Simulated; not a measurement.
## Rb₃B₁₂H₁₂I: which input changes reach the field gradients?

Cell: a Materials Project structure (computed, not necessarily an observed phase), atoms as given.

Space group R-3m:H (No. 166); a = 10.4734, c = 11.8169 Å, γ = 120.00°.

```
site  Wyckoff  site symmetry       x       y       z
  Rb       9e           .2/m  0.1667  0.8333  0.3333
  B4      18h             .m  0.4833  0.2416  0.3603
  B8      18h             .m  0.9434  0.0566  0.1140
 H16      18h             .m  0.1763  0.8237  0.6199
 H20      18h             .m  0.0970  0.9030  0.8053
   I       3b            -3m  0.0000  0.0000  0.5000
```

One atom of each set is listed; the run and its k-mesh use a cell of 28 atoms with edges of 7.22, 7.22, 7.22 Å.

Reference run. Level of theory: DFT, PBE, plane waves and PAW, scalar-relativistic, 420 eV cutoff, Γ-centred 5×5×5 k-points, Fermi–Dirac smearing 0.05 eV.

It gives V_zz (10²¹ V/m²) Rb -2.83 (η 0.20), I -2.80 (η 0.00), H20 1.93 (η 0.04), among others. Each of these runs changes the input as listed (caps on SCF iterations aside):

A. basis.ecutwfc: not typed → 29.4 Ry
B. hamiltonian.xc: pbe → pbesol

(1) How does each run end, and how far do the gradients move?

## Answers

(1) 

| run | Rb V_zz (η) | I V_zz (η) | H20 V_zz (η) | largest change of a gradient tensor, all atoms | note |
| --- | --- | --- | --- | --- | --- |
| A | -2.83 (0.20) | -2.80 (0.00) | 1.94 (0.04) | 0.01 | converged; cutoff below the recommended one |
| B | -2.60 (0.19) | -2.62 (0.00) | 1.96 (0.04) | 0.23 | converged |

Run B moves them most, on Rb (V_zz from -2.83 to -2.60).

On the reference run: Without spin–orbit coupling the gradients at and beside I can be off by some per cent, at some sites by more.

Run times: 3 timed runs behind this (inputs of 28 atoms) took 26 to 29 s of wall time each, on one thread of Intel Xeon 6975P-C (Granite Rapids). Launch command: `dft run input.yaml --threads 1 --pin off --max-ram 2560MiB --backend cpu --events-out ev --progress --plain --runs-dir out`. The hosts were shared with other jobs. The program was a development build.
